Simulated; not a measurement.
A 6-atom cell of LaCO (C2/m) from a materials database, relaxed with r2SCAN, was run under altered settings. All numbers are computed, without spin polarisation but where a row says otherwise.

```
CELL_PARAMETERS angstrom
3.54340 -2.00136 -0.00536
3.54340 2.00136 -0.00536
-0.69094 0.00000 7.31873
ATOMIC_POSITIONS crystal
La 0.31598 0.31598 0.29227
La 0.68402 0.68402 0.70773
C 0.04061 0.04061 0.92819
C 0.95939 0.95939 0.07181
O 0.65239 0.65239 0.37941
O 0.34761 0.34761 0.62059
```

The base run's other keys:
```yaml
kpoints:
  mp_grid: { grid: [4, 4, 2] }
hamiltonian:
  xc: hse06
scf:
  occupations: { method: fixed }
  n_extra_bands: 5
```

It takes 19 iterations with 2029 plane waves at 420 eV and 14 k points, and leaves a mean stress of -1.08 GPa. The gap over this mesh is 4.420 eV. It ran on 4 threads of Arm Neoverse N1, on a shared host.

Outcomes, with energy and stress as changes against the base:

| setting | outcome | ΔF (meV/atom) | Δ mean stress (GPa) | gap on the mesh (eV) | iterations | wall time |
| --- | --- | --- | --- | --- | --- | --- |
| scf.exx.singularity: wigner_seitz | converged | 0.0 | 0.0 | 4.420 | 19 | 47 s |
| PBE hybrid, exx coeff 1.5, omega 0.2078 1/Å | refused | – | – | – | – | 0.04 s |
| scf.convergence.dr2_threshold: 0.0001 | converged, warned | 0.0 | 0.0 | 4.420 | 19 | 49 s |

A dash marks a value that wasn't obtained or can't be compared. Stress is positive in compression. The base took 47 s. The base's mesh is coarse for a hybrid, so its own values aren't converged.

- PBE hybrid, exx coeff 1.5, omega 0.2078 1/Å. The program doesn't start. Error: invalid value for `hamiltonian.xc.exx.coeff`: must be finite and in (0, 1]; got 1.5
- scf.convergence.dr2_threshold: 0.0001. It converges in 19 iterations, as the base does. Even so loose a threshold leaves the results unchanged here, which can't be counted on. Warned: force scf threshold loose.

Within 1 meV an atom, 0.1 GPa and 0.005 eV of the base stay: scf.exx.singularity: wigner_seitz; scf.convergence.dr2_threshold: 0.0001.

The runs are scalar-relativistic, without spin-orbit coupling.

The meshes of the hybrids are coarse, so their gaps aren't converged to the digits shown.
